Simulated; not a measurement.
Runs of the program on MoSe2. It takes space group P6_3/mmc (No. 194, hexagonal). The conventional cell has a = 3.288 Å, b = 3.288 Å, c = 12.900 Å, α = 90.00°, β = 90.00°, γ = 120.00°. Mo (site symmetry -6m2) has 6 Se at 2.49 Å as nearest neighbours. Se (site symmetry 3m) has 3 Mo at 2.49 Å as nearest neighbours.

```tsv
task	level	potentials or basis	U	cell	k mesh	cutoff (eV)	hubbard projectors	double counting	mesh quality	gap on the mesh (eV)	pressure (GPa)	relaxed volume (Å³/atom)	largest force (eV/Å)
single point	r2SCAN0	built-in PAW	-	as given	5 × 5 × 2	500	-	-	coarse	2.13	2.9	-	0.48
single point	BHLYP	built-in PAW	-	as given	5 × 5 × 2	420	-	-	coarse	(c)	6.2	-	(a)
single point	PBE	built-in PAW	-	as given	7 × 7 × 2	420	-	-	not flagged	1.03	8.0	-	1.10
relaxation of cell and atoms	PBE+U	built-in PAW	Mo d U = 6 eV	relaxed	9 × 9 × 2	420	ortho-atomic (the default)	fll (the default)	not flagged	0.82	0.0	24.01	-
relaxation of cell and atoms	revPBE+D4	built-in PAW	-	relaxed	9 × 9 × 2	420	-	-	not flagged	(b)	0.0	19.34	-
```

Alike in all rows: no spin polarisation; smearing fermi-dirac 0.05 eV.

Q: Fill in the values left out.

A: (a) 0.50; (b) 0.80; (c) 3.34.

Caveats: some runs use coarse meshes; odd divisions of the mesh miss points on the zone boundary, where band edges often lie, so the gap on the mesh can be too wide; the cell's inner coordinates are idealised or old, which leaves forces on the atoms (some runs); the PAW data sets come from PBE, with cores solved anew for the run's functional, which leaves a small shift of forces and pressure (some runs); the thresholds are loose for stress (some runs); the plane-wave basis is chosen anew once the cell has moved, so the energies of steps on either side of that aren't comparable (some runs); this functional lacks dispersion, which binds the layers, so the pressure and a relaxed spacing across them are unreliable (some runs); the volume moved by over 15 % (some runs).

A k mesh can miss the band edges, and the runs leave out spin-orbit coupling on Mo, Se.

Wall time of the runs with 6 atoms in the input: PBE single point, 4.2 s; revPBE+D4 cell relaxation, 26 s; BHLYP single point, 69 s; r2SCAN0 single point, 74 s; PBE+U cell relaxation, 78 s. They ran on 2 threads of AMD EPYC 7R43 (Zen 3) or Arm Neoverse V2. Launch command of the longest: `dft run input.yaml --threads 2 --pin off --max-ram 5120MiB --backend cpu --events-out ev --progress --plain --runs-dir out`. This isn't a like-for-like benchmark. The hosts were shared, and the program was a development build.
